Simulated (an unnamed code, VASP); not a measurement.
# Cross-check of Cu3Pt between VASP and the unnamed code, part 2 of 2

Aim: how closely do two programs agree when they are given the same cell, functional and k mesh? The cell is taken from a series of runs on this material, whose earlier steps may have relaxed, scaled, displaced or heated it; both programs get it as it stands.

VASP 6.6.1 and the unnamed code.

So far: Set-up; the unnamed code: relaxation of cell and atoms, r2SCAN with rVV10.

## 3. VASP: relaxation of cell and atoms, r2SCAN with rVV10

Level of this step: r2SCAN with rVV10; plane waves and PAW (Cu, Pt) (VASP).

The same cell, functional, mesh and smearing now go to VASP, with its own data sets.

Lines of VASP's logs that name or quote its potential files are left out.

Input file INCAR:

```
SYSTEM = Cu3Pt
PREC = Accurate
ENCUT = 660
EDIFF = 1E-07
NELM = 120
ISMEAR = 0
SIGMA = 0.1
LREAL = .FALSE.
ALGO = Normal
METAGGA = R2SCAN
LUSE_VDW = .TRUE.
IVDW_NL = 2
BPARAM = 11.95
CPARAM = 0.0093
LASPH = .TRUE.
NBANDS = 27
LORBIT = 11
LWAVE = .FALSE.
LCHARG = .FALSE.
ISIF = 3
IBRION = 2
NSW = 80
EDIFFG = -0.005
GGA_COMPAT = .FALSE.
NELMIN = 4
LMIXTAU = .TRUE.
KPAR = 2
```

Input file POSCAR:

```
Cu3Pt
1.0
    3.6830920000      0.0000000000      0.0000000000
    0.0000000000      3.6830920000      0.0000000000
    0.0000000000      0.0000000000      3.6830920000
Cu Pt
3 1
Direct
    0.0000000000      0.5000000000      0.5000000000
    0.5000000000      0.5000000000      0.0000000000
    0.5000000000      0.0000000000      0.5000000000
    0.0000000000      0.0000000000      0.0000000000
```

Input file KPOINTS:

```
Automatic mesh
0
Gamma
10 10 10
0 0 0
```

Potentials, in the order of the species: Cu and Pt (PBE family, release 64).

On the command line:

```
mpirun -np 2 vasp_std
```

Numbers of over 12 decimals in the logs are rounded to 6 here.

The program printed:

```text
[banner, memory and clock lines left out]
running    2 mpi-ranks, on    1 nodes
 distrk:  each k-point on    1 cores,    2 groups
 distr:  one band on    1 cores,    1 groups

 POSCAR found type information on POSCAR CuPt
 POSCAR found :  2 types and       4 ions
|                                                                             |
|               ----> ADVICE to this user running VASP <----                  |
|                                                                             |
|     You have switched on vdW-DFT.                                           |
|     This routine was written and supplied by Jiri Klimes. We recommend      |
|     that you carefully read and cite the following publications:            |
|       J. Klimes, D.R. Bowler, A. Michelides                                 |
|          J. Phys.: Cond Matt. 22 022201 (2010)                              |
|       J. Klimes, D.R. Bowler, A. Michelides                                 |
|          Phys. Rev. B. 83, 195131 (2011)                                    |
|     and references therein.                                                 |
|                                                                             |

|                                                                             |
|               ----> ADVICE to this user running VASP <----                  |
|                                                                             |
|     You enforced a specific xc type in the INCAR file but a different       |
|     [... a line on the potential file left out ...]
|     I HOPE YOU KNOW WHAT YOU ARE DOING!                                     |
|                                                                             |

 LDA part: xc-table for (None), standard interpolation
 POSCAR, INCAR and KPOINTS ok, starting setup
 FFT: planning ... GRIDC
 FFT: planning ... GRID_SOFT
 FFT: planning ... GRID
 WAVECAR not read
 entering main loop
       N       E                     dE             d eps       ncg     rms          rms(c)
Total rVV10 correction in eV:      1.1018627    48.1066381
Total rVV10 correction in eV:      1.1018627    48.1066381
DAV:   1     0.310510901153E+03    0.31051E+03   -0.23614E+04  3144   0.316E+03
DAV:   2    -0.529889649359E+02   -0.36350E+03   -0.35122E+03  3045   0.485E+02
DAV:   3    -0.928737100490E+02   -0.39885E+02   -0.37725E+02  3392   0.197E+02
DAV:   4    -0.944466187096E+02   -0.15729E+01   -0.15567E+01  4143   0.440E+01
DAV:   5    -0.944688087708E+02   -0.22190E-01   -0.22181E-01  4502   0.428E+00    0.184E+01
Total rVV10 correction in eV:      1.0244537    48.1066422
Total rVV10 correction in eV:      1.0244537    48.1066422
DAV:   6    -0.867217463623E+02    0.77471E+01   -0.51979E+01  3229   0.191E+02    0.118E+01
Total rVV10 correction in eV:      1.0407888    48.1066428
Total rVV10 correction in eV:      1.0407888    48.1066428
DAV:   7    -0.836705229915E+02    0.30512E+01   -0.15691E+01  3772   0.109E+02    0.402E+00
Total rVV10 correction in eV:      1.0432108    48.1066426
Total rVV10 correction in eV:      1.0432108    48.1066426
DAV:   8    -0.836121291118E+02    0.58394E-01   -0.73421E-01  3815   0.902E+00    0.209E+00
Total rVV10 correction in eV:      1.0397766    48.1066425
Total rVV10 correction in eV:      1.0397766    48.1066425
DAV:   9    -0.836040472673E+02    0.80818E-02   -0.12440E-01  3984   0.352E+00    0.788E-01
Total rVV10 correction in eV:      1.0355852    48.1066425
Total rVV10 correction in eV:      1.0355852    48.1066425
DAV:  10    -0.835986074112E+02    0.54399E-02   -0.50705E-02  4362   0.301E+00    0.333E-01
Total rVV10 correction in eV:      1.0349540    48.1066425
Total rVV10 correction in eV:      1.0349540    48.1066425
DAV:  11    -0.835999076830E+02   -0.13003E-02   -0.12393E-02  4158   0.289E+00    0.740E-02
Total rVV10 correction in eV:      1.0345142    48.1066426
Total rVV10 correction in eV:      1.0345142    48.1066426
DAV:  12    -0.836005759981E+02   -0.66832E-03   -0.15115E-03  4533   0.616E-01    0.128E-01
Total rVV10 correction in eV:      1.0350286    48.1066426
Total rVV10 correction in eV:      1.0350286    48.1066426
DAV:  13    -0.836004506310E+02    0.12537E-03   -0.61389E-04  4005   0.588E-01    0.152E-02
Total rVV10 correction in eV:      1.0351284    48.1066426
Total rVV10 correction in eV:      1.0351284    48.1066426
DAV:  14    -0.836004773376E+02   -0.26707E-04   -0.75000E-05  3908   0.107E-01    0.134E-02
Total rVV10 correction in eV:      1.0350785    48.1066426
Total rVV10 correction in eV:      1.0350785    48.1066426
DAV:  15    -0.836004800720E+02   -0.27343E-05   -0.95898E-06  4081   0.579E-02    0.533E-03
Total rVV10 correction in eV:      1.0350594    48.1066426
Total rVV10 correction in eV:      1.0350594    48.1066426
DAV:  16    -0.836004787359E+02    0.13360E-05   -0.20589E-06  3598   0.157E-02    0.234E-03
Total rVV10 correction in eV:      1.0350652    48.1066426
Total rVV10 correction in eV:      1.0350652    48.1066426
DAV:  17    -0.836004797209E+02   -0.98496E-06   -0.11273E-06  4114   0.221E-02    0.741E-04
Total rVV10 correction in eV:      1.0350679    48.1066426
Total rVV10 correction in eV:      1.0350679    48.1066426
DAV:  18    -0.836004798916E+02   -0.17069E-06   -0.21202E-07  2618   0.619E-03    0.205E-04
Total rVV10 correction in eV:      1.0350678    48.1066426
Total rVV10 correction in eV:      1.0350678    48.1066426
DAV:  19    -0.836004799417E+02   -0.50067E-07   -0.20407E-08  1677   0.219E-03
Total rVV10 correction in eV:      1.0350674    48.1066426
Total rVV10 correction in eV:      1.0350674    48.1066426
Total rVV10 correction in eV:      1.0350680    48.1066426
Total rVV10 correction in eV:      1.0350680    48.1066426
   1 F= -.83600480E+02 E0= -.83596938E+02  d E =-.836005E+02
[...]
2 F= -.83599821E+02 E0= -.83596260E+02  d E =0.659342E-03
[...]
3 F= -.83601426E+02 E0= -.83597877E+02  d E =-.945816E-03
 curvature:  -0.22 expect dE=-0.495E-05 dE for cont linesearch -0.495E-05
 ZBRENT: interpolating
 opt :   0.4575  next Energy=   -83.601431 (dE=-0.951E-03)
 bond charge predicted
       N       E                     dE             d eps       ncg     rms          rms(c)
Total rVV10 correction in eV:      1.0319438    48.1066419
Total rVV10 correction in eV:      1.0319438    48.1066419
DAV:   1    -0.836015521616E+02   -0.12638E-03   -0.19073E-03  3327   0.905E-01    0.911E-02
Total rVV10 correction in eV:      1.0316007    48.1066418
Total rVV10 correction in eV:      1.0316007    48.1066418
DAV:   2    -0.836014451463E+02    0.10702E-03   -0.90418E-04  3244   0.846E-01    0.410E-02
Total rVV10 correction in eV:      1.0317034    48.1066419
Total rVV10 correction in eV:      1.0317034    48.1066419
DAV:   3    -0.836014242321E+02    0.20914E-04   -0.25208E-04  3509   0.512E-01    0.226E-02
Total rVV10 correction in eV:      1.0317072    48.1066419
Total rVV10 correction in eV:      1.0317072    48.1066419
DAV:   4    -0.836014207720E+02    0.34601E-05   -0.12893E-05  4508   0.923E-02    0.116E-02
Total rVV10 correction in eV:      1.0317208    48.1066419
Total rVV10 correction in eV:      1.0317208    48.1066419
DAV:   5    -0.836014234175E+02   -0.26454E-05   -0.29537E-06  5027   0.450E-02    0.214E-03
Total rVV10 correction in eV:      1.0317241    48.1066419
Total rVV10 correction in eV:      1.0317241    48.1066419
DAV:   6    -0.836014241070E+02   -0.68951E-06   -0.66273E-07  3900   0.123E-02    0.963E-04
Total rVV10 correction in eV:      1.0317250    48.1066419
Total rVV10 correction in eV:      1.0317250    48.1066419
DAV:   7    -0.836014241114E+02   -0.44274E-08   -0.71756E-08  1608   0.290E-03
Total rVV10 correction in eV:      1.0317295    48.1066419
Total rVV10 correction in eV:      1.0317295    48.1066419
Total rVV10 correction in eV:      1.0317269    48.1066419
Total rVV10 correction in eV:      1.0317269    48.1066419
   4 F= -.83601424E+02 E0= -.83597874E+02  d E =-.944170E-03
 curvature:  -0.22 expect dE=-0.218E-06 dE for cont linesearch -0.218E-06
 trial: gam= 0.00000 g(F)=  0.375E-63 g(S)=  0.983E-06 ort =-0.665E-04 (trialstep = 0.891E+00)
 search vector abs. value=  0.983E-06
 reached required accuracy - stopping structural energy minimisation
```

Hardware: 2 MPI ranks of Intel Xeon at 2.80GHz (Skylake/Cascade Lake), shared host.

Parts of OUTCAR (step 3):

```text
ion  position               nearest neighbor table
   1  0.000  0.500  0.500-   2 2.60   3 2.60   4 2.60   2 2.60   4 2.60   3 2.60   4 2.60   4 2.60
                             2 2.60   3 2.60   2 2.60   3 2.60
   2  0.500  0.500  0.000-   1 2.60   3 2.60   4 2.60   1 2.60   3 2.60   3 2.60   4 2.60   3 2.60
                             1 2.60   4 2.60   1 2.60   4 2.60
   3  0.500  0.000  0.500-   1 2.60   2 2.60   4 2.60   2 2.60   4 2.60   1 2.60   2 2.60   2 2.60
                             1 2.60   4 2.60   4 2.60   1 2.60
   4  0.000  0.000  0.000-   1 2.60   2 2.60   3 2.60   1 2.60   3 2.60   1 2.60   2 2.60   1 2.60
                             2 2.60   3 2.60   3 2.60   2 2.60

  LATTYP: Found a simple cubic cell.
 ALAT       =     3.6830920000

 Subroutine GETGRP returns: Found 48 space group operations
 (whereof 48 operations were pure point group operations)

The static configuration has the point symmetry O_h .

 Found     56 irreducible k-points:

   k-points           NKPTS =     56   k-points in BZ     NKDIM =     56   number of bands    NBANDS=     27

   dimension x,y,z NGX =    32 NGY =   32 NGZ =   32
   dimension x,y,z NGXF=    64 NGYF=   64 NGZF=   64

   ENCUT  =  660.0 eV  48.51 Ry    6.96 a.u.   7.72  7.72  7.72*2*pi/ulx,y,z

   NELECT =      43.0000    total number of electrons

 k-points in reciprocal lattice and weights: Automatic mesh
   0.00000000  0.00000000  0.00000000       0.001
   0.10000000  0.00000000  0.00000000       0.006
   0.20000000  0.00000000  0.00000000       0.006
   0.30000000  0.00000000  0.00000000       0.006
   0.40000000  0.00000000  0.00000000       0.006
   0.50000000  0.00000000  0.00000000       0.003
   0.10000000  0.10000000  0.00000000       0.012
   0.20000000  0.10000000  0.00000000       0.024
   0.30000000  0.10000000  0.00000000       0.024
[...]
0.50000000  0.50000000  0.40000000       0.006
   0.50000000  0.50000000  0.50000000       0.001

 average (electrostatic) potential at core
       1 -67.9585       2 -67.9585       3 -67.9585       4 -70.5341

 E-fermi :   8.3162

 k-point     1 :       0.0000    0.0000    0.0000
  band No.  band energies     occupation
    ...
     17       7.6033      2.00000
     18       7.6033      2.00000
     19       8.2437      1.69510
     20       8.2437      1.69510
     21       8.2437      1.69510
     22      10.3583      0.00000
     23      10.3583      0.00000
     24      10.3583      0.00000
     25      15.9686      0.00000
     26      18.0084      0.00000
    ...

 k-point     2 :       0.1000    0.0000    0.0000
  band No.  band energies     occupation
    ...
     17       7.5200      2.00000
     18       7.5572      2.00000
     19       7.9306      2.00000
     20       7.9306      2.00000
     21       8.2386      1.72765
     22       9.7280      0.00000
     23      10.8408      0.00000
     24      10.8408      0.00000
     25      16.3060      0.00000
     26      17.8826      0.00000
    ...

 k-point     3 :       0.2000    0.0000    0.0000
  band No.  band energies     occupation
    ...
     17       7.2500      2.00000
     18       7.4363      2.00000
     19       7.4363      2.00000
     20       7.4387      2.00000
     21       8.2257      1.79943
     22       8.4867      0.01593
     23      11.8610      0.00000
     24      11.8610      0.00000
     25      16.6689      0.00000
     26      17.5602      0.00000
    ...

  Total        0.0052130      0.0052130      0.0052130      0.0000000     -0.0000000      0.0000000
  in kB        0.1681504      0.1681504      0.1681504      0.0000000     -0.0000000      0.0000000
  external PRESSURE =       0.1681504 kB  Pullay stress =       0.0000000 kB

  energy-cutoff  :      660.00
  volume of cell :       49.67
      direct lattice vectors                 reciprocal lattice vectors
     3.675931345 -0.000000000 -0.000000000     0.272039901  0.000000000  0.000000000
    -0.000000000  3.675931345 -0.000000000     0.000000000  0.272039901 -0.000000000
    -0.000000000  0.000000000  3.675931345     0.000000000  0.000000000  0.272039901

 POSITION                                       TOTAL-FORCE (eV/Angst)
 -----------------------------------------------------------------------------------
     -0.00000      1.83797      1.83797         0.000000      0.000000      0.000000
      1.83797      1.83797     -0.00000        -0.000000      0.000000      0.000000
      1.83797      0.00000      1.83797        -0.000000     -0.000000      0.000000
      0.00000      0.00000      0.00000        -0.000000      0.000000      0.000000
 -----------------------------------------------------------------------------------
    total drift:                                0.000000     -0.000000     -0.000000

  FREE ENERGIE OF THE ION-ELECTRON SYSTEM (eV)
  ---------------------------------------------------
  free  energy   TOTEN  =       -83.6014241114 eV

  energy  without entropy=      -83.5943245088  energy(sigma->0) =      -83.59787431

 reached required accuracy - stopping structural energy minimisation

 total charge
# of ion       s       p       d       tot
------------------------------------------
    1        0.445   0.408   9.208  10.062
    2        0.445   0.408   9.208  10.062
    3        0.445   0.408   9.208  10.062
    4        0.696   0.573   8.168   9.437
--------------------------------------------------
tot          2.031   1.799  35.793  39.623

[... 3 further parts left out ...]
```

CONTCAR:

```
Cu3Pt
   1.00000000000000
     3.6759313449284918   -0.0000000000000000   -0.0000000000000000
    -0.0000000000000000    3.6759313449284918   -0.0000000000000000
    -0.0000000000000000    0.0000000000000000    3.6759313449284918
  Cu              Pt
     3     1
Direct
     0.0000000000000000    0.5000000000000000    0.5000000000000000
     0.5000000000000000    0.5000000000000000    0.0000000000000000
     0.5000000000000000    0.0000000000000000    0.5000000000000000
     0.0000000000000000    0.0000000000000000    0.0000000000000000
```

This run has no spin polarisation. Its electron count is odd, so without a moment it is a metal by construction. The run keeps the 48 symmetry operations of its start, so it cannot find a distortion of lower symmetry.

## 4. Side by side

Known differences besides the potentials themselves: VASP keeps PBE cores, the unnamed code makes them for the functional; the data sets hold 75 valence electrons in the unnamed code (on its default PAW (the set named soft_2) files) and 43 in VASP; the cutoff is 500 eV in the unnamed code and 660 eV in VASP; the unnamed code adds a Pulay correction to the stress that steers its cell, VASP none. Total energies have different zeros and are not compared.

Compared:

```
                                         quantity  unnamed  VASP  difference
                                      volume (Å³)   49.35  49.67     -0.64 %
edge a after relaxation, in the typed setting (Å)   3.668  3.676     -0.21 %
```

## 5. What came out

* difference in volume (relaxation of cell and atoms, r2SCAN with rVV10): -0.64 %

What this shows: The difference in volume is -0.64 % (relaxation of cell and atoms, r2SCAN with rVV10), within the 1.2 % picked in this series as the mark of a large difference, as far as the stopping tolerances let one tell. The data sets hold unlike numbers of valence electrons (75 in the unnamed code and 43 in VASP), so part of the differences may come from the potentials. How closely two codes agree says nothing of how well the functional describes the real material.

[Lines on the potential files, build, host, timing and source positions are cut from VASP's logs without a mark.]

[Logs are printed without paths, hosts, clocks, repeated set-up lines and the standing remarks that a program may print on its own settings, such as how far it seeks lower states.]

[Hosts, paths, dates, database ids (printed as entryN), source tags and the programs' standing remarks are cut or masked in the printed files.]

[VASP runs that did not converge can be left out without a line of their own.]
